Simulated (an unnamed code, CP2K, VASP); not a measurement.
# NiSi2: energy against volume and a worked fit

```yaml
crystal:
  lattice:
    - [3.82262, 0.00000, 0.00000]
    - [1.91131, 3.31049, 0.00000]
    - [1.91131, 1.10350, 3.12116]
  atoms:
    - { symbol: Ni, position: [0.00000, 0.00000, 0.00000] }
    - { symbol: Si, position: [0.75000, 0.75000, 0.75000] }
    - { symbol: Si, position: [0.25000, 0.25000, 0.25000] }
```

The cell was scaled at fixed shape and fractions and run with CP2K, GTH_POTENTIALS Ni GTH-PBE-q18; POTENTIAL_UZH Si GTH-PBE-q4; TZVP-MOLOPT-SR-GTH, TZVP-MOLOPT-PBE-GTH basis; PBEsol, k mesh 9 × 9 × 9 on the cell of 3 atoms, fermi-dirac occupations of 0.05 eV, collinear spin, ferromagnetic start, no spin-orbit coupling. The potentials were made for PBE. Energies are those that the program minimises, any entropy of the smearing included. For a metal such a mesh isn't converged to the digits shown. The magnetic state is the one that the start led to, which needn't be the lowest.

| V (Å³/atom) | energy over the lowest row (meV/atom) |
| --- | --- |
| 12.3758 | 27.32 |
| 12.6392 | 12.22 |
| 12.9025 | ? |
| 13.1658 | 0.00 |
| 13.4291 | 1.79 |
| 13.6924 | 8.22 |
| 13.9557 | 18.87 |

**Question.** Fit the third-order Birch-Murnaghan form, give V0, B0 and B′, and predict the energy left open.

**Answer.** With y = (V0/V)^(2/3), E = E0 + (9 V0 B0/16) [(y - 1)³ B′ + (y - 1)² (6 - 4y)]. Least squares through the rows shown give V0 = 13.2010 Å³/atom, E0 = -0.05 meV, B0 = 153.5 GPa (1 eV/Å³ = 160.218 GPa) and B′ = 3.77, with a largest miss of 0.00 meV. At V = 12.9025 the form with these constants gives 3.30 meV; the run gave 3.30 meV an atom. Other set-ups at this level, from all their volumes (Å³/atom, GPa): unnamed code, all-electron LAPW, scalar-relativistic: V0 13.086, B0 155; VASP, PBE PAW files Ni, Si, 520 eV (made for PBE): V0 13.102, B0 154.6.

The energy rises more steeply on compression than on expansion. Part of this asymmetry arises because the fitted minimum lies slightly above the volume of the lowest row, and the rest is the usual anharmonicity, with Pauli repulsion growing quickly as the atoms approach and bonding weakening more gradually as they separate. The considerable stiffness fits the bonding expected in fluorite-type NiSi2, where Ni 3d states hybridise with Si 3p. Symmetry fixes the fractional positions in this structure, so uniform scaling misses no internal relaxation.

Recovering the omitted energy shows that the curve is smooth and the interpolation sound, but does not test the accuracy of the underlying energies. The three set-ups agree closely on the bulk modulus, while CP2K gives the largest equilibrium volume. As the PAW result, also from PBE-made files, stays near the all-electron one, that origin alone does not explain the offset; the particular Ni or Si pseudopotential, or the local basis, probably contributes. Resistance to shear remains untested by these isotropic volume changes.

Cost:

- unnamed code: 62 s of wall time on 4 threads of an Arm Neoverse V2.

Timed once on a host shared with other jobs, which can slow it. Covers the whole scan over volumes. The unnamed code was a development build.
